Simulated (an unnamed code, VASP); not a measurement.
## One calculation of NiO2, two programs

```
CELL_PARAMETERS angstrom
2.77242 0.00000 0.00000
-1.38621 2.40098 0.00000
0.00000 0.00000 4.41904
ATOMIC_POSITIONS crystal
Ni 0.00000 0.00000 0.50000
O 0.66667 0.33333 0.71343
O 0.33333 0.66667 0.28657
```

Change from the starting cell: mode 4 frozen in at +0.000 Å, equal normal strain along x, y and z -0.0125.

Alike in both runs: task single point; functional PBE; dispersion D3(BJ); k mesh 12 × 12 × 6; occupations gaussian, width 0.05 eV; no spin polarisation; Hubbard terms Ni d U = 6.2 eV.

|  | VASP | unnamed code |
| --- | --- | --- |
| version | VASP 6.6.1 | unnamed code |
| potentials or method | VASP PAW PBE potentials, release 64 (Ni, O) | scalar-relativistic, plane waves, PAW |
| plane-wave cutoff (eV) | 520 | 520 |
| valence electrons in the cell | 22 | 30 |

```tsv
	VASP	unnamed code	unnamed code less VASP
gap on the k mesh at the Fermi level (eV)	1.24	1.40	+0.152
least direct gap on the mesh (eV)	1.45	1.60	+0.142
pressure (GPa)	-2.2	7.8	+9.94
largest component of the traceless stress (GPa)	1.36	2.11	+0.750
rms of the force components (eV/Å)	0.051	0.237	+0.1856
```

The programs project onto different local orbitals, so the same U acts differently. Atom by atom the forces differ by 0.288 eV/Å (rms over components). The two sets of potentials don't hold the same shells in valence.

A k mesh can miss the band edges. Spin polarisation is off, so any magnetic state and its effect on volume and gap are missing.

How long it took:

|  | VASP | unnamed code |
| --- | --- | --- |
| wall time | not given | 7.5 s |
| run on | 1 core | 1 thread |
| processor | Intel Xeon 6975P-C (Granite Rapids) | Intel Xeon Platinum 8488C (Sapphire Rapids) |
| launch command | `mpirun -np 1 vasp_std > vasp.out` | `dft run input.yaml --threads 1 --pin off --max-ram 2048MiB --backend cpu --events-out ev --progress --plain --runs-dir out` |

Each time is that of a single run on a host shared with other jobs, which can slow it. A time includes anything else that the run computed. The unnamed code was a development build.
